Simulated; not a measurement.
# Two states of NiF$_{2}$

```
Ni F
1.0
     4.68175    0.00000    0.00000
     0.00000    4.68175    0.00000
     0.00000    0.00000    3.10485
Ni F
2 4
Direct
  0.00000 0.00000 0.00000
  0.50000 0.50000 0.50000
  0.30356 0.30356 0.00000
  0.19644 0.80356 0.50000
  0.69644 0.69644 0.00000
  0.80356 0.19644 0.50000
```

Single point with PBE0. Cutoff 420 eV, PAW datasets, 4×4×6 Γ-centred k mesh, fermi-dirac filling (width 0.1 eV).

State A: Ni1 up, Ni2 down (collinear spin). State B: Ni1 up, Ni2 up (collinear spin).

Task: Compare the two self-consistent states.

Result: State A is lower by 5.9 meV an atom at zero smearing.

| state | free energy (meV/atom) | largest moment in a small sphere (μB) | net moment (μB/cell) | gap on mesh (eV) | pressure (GPa) | largest force (eV/Å) |
| --- | --- | --- | --- | --- | --- | --- |
| A | 0.0 | 1.76 | 0.00 | 6.78 | -1.3 | 0.04 |
| B | 5.9 | 1.77 | 4.00 | 6.31 | -1.1 | 0.06 |

Origin: a database entry at a rescaled volume. Caveats: gaps of Fe, Co and Ni magnets come out low on these datasets; the exchange threshold is loose for a stress; the SCF threshold is loose for a stress.

Run times: of two timed runs behind this (inputs of 6 atoms), the shorter took 3.8 min of wall time and the longer 4.3 min, on 2 threads of Arm Neoverse N1. Launch command: `dft run input.yaml --threads 2 --pin off --max-ram 5120MiB --backend cpu --events-out ev --progress --plain --runs-dir out`. The hosts were shared with other jobs. The program was a development build.
